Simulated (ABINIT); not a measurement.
BaC2:

```
Ba C
1.0
    -2.20352    2.20352    3.63449
     2.20352   -2.20352    3.63449
     2.20352    2.20352   -3.63449
Ba C
1 2
Cartesian
  0.0000 0.0000 0.0000
  0.0000 0.0000 3.0020
  0.0000 0.0000 4.2670
```

The cell comes from a database or a generator and needn't be the stable form of this composition.

| Quantity | Value |
| --- | --- |
| Program | ABINIT 10.8.3 (patched build) |
| Task | relaxation of cell and atoms |
| Functional | LDA |
| Potentials or basis | PseudoDojo NC SR LDA v0.4.1 standard |
| Cutoff | 1116 eV |
| k mesh | 7 × 7 × 7 |
| Occupations | fermi-dirac, width 0.05 eV |
| Spin | no spin polarisation |

At the start: pressure -3.8 GPa; volume 23.53 Å³/atom.

Task: Where does the relaxation end?

Result: Over 10 steps the energy falls by 22.2 meV/atom and the volume is 21.64 Å³/atom (-8.0 %); space group I4/mmm (No. 139, to 0.05 Å).

The path:
```tsv
step	energy change (eV)	largest force (eV/Å)	pressure (GPa)	volume (Å³)
1	0.0000	0.4364	-3.80	70.59
2	-0.0148	0.6759	-2.42	69.77
3	-0.0401	0.7288	-1.46	68.16
4	-0.0650	0.0815	0.37	64.72
5	-0.0656	0.0232	0.02	65.02
6	-0.0659	0.0742	-0.11	65.09
7	-0.0665	0.0944	-0.18	65.08
8	-0.0666	0.0445	-0.09	64.99
9	-0.0667	0.0068	-0.02	64.93
10	-0.0667	0.0001	0.00	64.92
```

Final structure:
```cif
data_structure
_symmetry_space_group_name_H-M 'P 1'
_symmetry_Int_Tables_number 1
_cell_length_a 4.6705
_cell_length_b 4.6705
_cell_length_c 4.6705
_cell_angle_alpha 125.635
_cell_angle_beta 125.635
_cell_angle_gamma 80.489
_cell_volume 64.92
loop_
_atom_site_label
_atom_site_type_symbol
_atom_site_fract_x
_atom_site_fract_y
_atom_site_fract_z
_atom_site_occupancy
Ba1 Ba 0.00000 0.00000 0.00000 1
C1 C 0.41195 0.41195 0.00000 1
C2 C 0.58805 0.58805 0.00000 1
```

Caveat: this set's barium file shifts pressures by 1 GPa against other sets; this release of the barium file is off.

Cost: a run of the LDA cell relaxation behind this (3 atoms in its input) took 11 min of wall time on 4 MPI ranks of AMD EPYC 7R43 (Zen 3). Command: `mpirun --bind-to none -np 4 abinit run.abi > log 2>&1`. The host was shared with other jobs.
